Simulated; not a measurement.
The system is TiO.

```
CELL_PARAMETERS angstrom
4.66008 -2.06688 0.00000
4.66008 2.06688 0.00000
-1.75662 0.00000 5.57801
ATOMIC_POSITIONS crystal
Ti 0.00000 0.00000 0.50000
Ti 0.34176 0.34176 0.17815
Ti 0.65824 0.65824 0.82185
Ti 0.35549 0.35549 0.67183
Ti 0.64451 0.64451 0.32817
O 0.17428 0.17428 0.34665
O 0.82572 0.82572 0.65335
O 0.17674 0.17674 0.83084
O 0.82326 0.82326 0.16916
O 0.50000 0.50000 0.00000
```

The cell is a database's computed one.

- Program: an electronic-structure code
- Task: single point
- Functional: PBEsol
- Potentials or basis: built-in PAW
- Cutoff: 420 eV (not typed: the program's choice for these potentials)
- k mesh: 7 × 7 × 5
- Occupations: fermi-dirac, width 0.05 eV
- Spin: no spin polarisation

On this cell: pressure -5.3 GPa; largest force 0.538 eV/Å; band gap on the k mesh none (metal or under the smearing width).

The same run follows on a disturbed copy (atoms moved at random, drawn with an rms of 0.05 Å):

```
CELL_PARAMETERS angstrom
4.66008 -2.06688 0.00000
4.66008 2.06688 0.00000
-1.75662 0.00000 5.57801
ATOMIC_POSITIONS crystal
Ti 0.00819 0.99485 0.49699
Ti 0.34122 0.34415 0.17952
Ti 0.65325 0.66039 0.83021
Ti 0.35853 0.35394 0.68080
Ti 0.64176 0.64481 0.33483
O 0.17083 0.18502 0.35015
O 0.81770 0.82746 0.64849
O 0.17577 0.18772 0.83464
O 0.82271 0.82630 0.17041
O 0.50848 0.49901 0.00965
```

What does the disturbed cell give?

The energy (extrapolated to zero smearing) moves by +10.2 meV/atom; pressure -4.3 GPa; largest force 0.922 eV/Å; band gap on the k mesh none (metal or under the smearing width).

Forces in eV/Å, atoms in the order of the input:
```
Ti  -0.251  0.396  0.450
Ti  -0.288 -0.001 -0.138
Ti   0.753 -0.028 -0.141
Ti  -0.182  0.234 -0.295
Ti   0.916  0.080 -0.059
O   -0.265 -0.356  0.092
O    0.333 -0.267  0.432
O   -0.544 -0.164 -0.116
O   -0.103  0.003  0.248
O   -0.370  0.102 -0.474
```

Stress tensor (GPa, compression positive):
```
-4.29 -0.04  0.71
-0.04 -4.77  0.12
 0.71  0.12 -3.87
```

Caveats: semilocal functionals often make such compounds metallic where correlation or magnetic order opens a gap, which also shifts bond lengths; the PAW data sets come from PBE, with cores solved anew for the run's functional, which leaves a small shift of forces and pressure.

Timing: of two timed runs behind this (PBEsol single point; inputs of 10 atoms), the shorter took 11 s of wall time and the longer 34 s, on 4 threads of Arm Neoverse V2. Launch command: `dft run input.yaml --threads 4 --pin off --max-ram 11264MiB --backend cpu --events-out ev --progress --plain --runs-dir out`. The hosts were shared with other jobs. The program was a development build.
